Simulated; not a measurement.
**GdNi: relaxation of cell and atoms with BLYP+D3(BJ)**

The system is GdNi.

```
Gd Ni
1.0
     1.88900   -5.18250    0.00000
     1.88900    5.18250    0.00000
     0.00000    0.00000    4.22100
Gd Ni
2 2
Direct
  0.14000 0.86000 0.75000
  0.86000 0.14000 0.25000
  0.42800 0.57200 0.75000
  0.57200 0.42800 0.25000
```

```
Program             : unnamed code
Task                : relaxation of cell and atoms
Functional          : BLYP
Dispersion          : D3(BJ)
Potentials or basis : built-in PAW
Cutoff              : 420 eV (not typed: the program's choice for these potentials)
k mesh              : 8 × 8 × 6
Occupations         : fermi-dirac, width 0.05 eV
Spin                : collinear spin, ferromagnetic start
Starting moments    : [7.0, 7.0, 1.0, 1.0] μB
```

```json
{
  "Relaxed volume": "19.18 Å³/atom",
  "Relaxed cell": "a = 5.343 Å, b = 5.343 Å, c = 4.192 Å, α = 90.00°, β = 90.00°, γ = 140.13°",
  "Space group after relaxing (to 0.05 Å)": "Cmcm (No. 63)",
  "Energy gained by relaxing": "30.2 meV/atom",
  "Ionic steps": "8",
  "Pressure after relaxing": "0.0 GPa",
  "Net moment": "14.23 μB per cell",
  "Absolute moment": "14.25 μB per cell",
  "Site moments": "Gd +6.93; Ni +0.01 μB"
}
```

The path:
```csv
step,energy change (eV),largest force (eV/Å),volume (Å³)
1,0.0000,0.2243,82.65
2,-0.0584,0.1056,72.70
3,-0.1110,0.2396,77.25
4,-0.1213,0.0116,76.75
5,-0.1222,0.0082,76.73
6,-0.1206,0.0082,76.73
7,-0.1206,0.0017,76.72
8,-0.1206,0.0017,76.72
```

Final structure:
```
CELL_PARAMETERS angstrom
1.82182 -5.02257 0.00000
1.82182 5.02257 0.00000
0.00000 0.00000 4.19202
ATOMIC_POSITIONS crystal
Gd 0.13946 0.86054 0.75000
Gd 0.86054 0.13946 0.25000
Ni 0.42006 0.57994 0.75000
Ni 0.57994 0.42006 0.25000
```

Run time: 93 s on 2 threads of Intel(R) Xeon(R) 6975P-C (Granite Rapids) (shared host), peak memory 0.87 GiB.

Caveat: the plane-wave basis is chosen anew once the cell has moved, so the energies of steps on either side of that aren't comparable; without U or exact exchange the f levels are misplaced, which can close gaps and shift moments and volumes; the PAW data sets come from PBE, with cores solved anew for the run's functional, which leaves a small shift of forces and pressure. The state reached can hang on the start; a lower one may exist.
